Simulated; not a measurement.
## Moments of HfCo2 against volume

All numbers below come from DFT PBE, scalar-relativistic, plane waves, PAW.

```yaml
crystal:
  lattice:
    - [0.00000, 3.44900, 3.44900]
    - [3.44900, 0.00000, 3.44900]
    - [3.44900, 3.44900, 0.00000]
  atoms:
    - { symbol: Hf, position: [0.50000, 0.50000, 0.50000] }
    - { symbol: Hf, position: [0.75000, 0.75000, 0.75000] }
    - { symbol: Co, position: [0.12500, 0.12500, 0.12500] }
    - { symbol: Co, position: [0.62500, 0.12500, 0.12500] }
    - { symbol: Co, position: [0.12500, 0.12500, 0.62500] }
    - { symbol: Co, position: [0.12500, 0.62500, 0.12500] }
```

| Item | Value |
| --- | --- |
| plane-wave cutoff | 420 eV |
| Γ-centred k-mesh | 10×10×10 |
| occupation rule | Gaussian smearing, 0.1 eV |
| list of starting moments (μB, in atom order) | 0 0 3 3 3 3 |
| check for lower electronic states after the SCF | off |

The cell is scaled evenly at fixed fractional positions, V₀ being the volume of the cell shown; start: ferromagnetic. The states are those that the runs reached from these starts; a lower one can exist. Energies are extrapolated to zero smearing.

Site moments are spin moments in atom-centred spheres that scale with the neighbour distance.

| V/V₀ | E above lowest (meV/atom) | P (GPa) | cell moment (μB) | site moments (μB) |
| --- | --- | --- | --- | --- |
| 0.800 | 423.4 | 64.0 | 0.00 | none over 0.05 |
| 0.860 | 172.4 | 35.7 | 0.00 | none over 0.05 |
| 0.920 | ? | ? | ? | ? |
| 0.960 | 8.5 | 6.5 | 1.91 | Hf -0.09 (×2), Co +0.57 (×4) |
| 1.000 | 0.0 | -1.0 | 2.54 | Hf -0.13 (×2), Co +0.76 (×4) |
| 1.040 | 14.2 | -7.2 | 2.94 | Hf -0.16 (×2), Co +0.90 (×4) |
| 1.100 | 69.7 | -14.2 | 3.45 | Hf -0.22 (×2), Co +1.08 (×4) |
| 1.180 | ? | ? | ? | ? |

(1) Fill in the withheld rows.

## Answers

(1) The withheld rows:

```json
{"V/V₀": "0.920", "E above lowest (meV/atom)": "44.5", "P (GPa)": "15.5", "cell moment (μB)": "0.00", "site moments (μB)": "none over 0.05"}
{"V/V₀": "1.180", "E above lowest (meV/atom)": "190.4", "P (GPa)": "-20.8", "cell moment (μB)": "3.81", "site moments (μB)": "Hf -0.28 (×2), Co +1.24 (×4)"}
```

Cost: 8 runs of about 13 core-minutes in all, on Arm Neoverse V1 (shared hosts).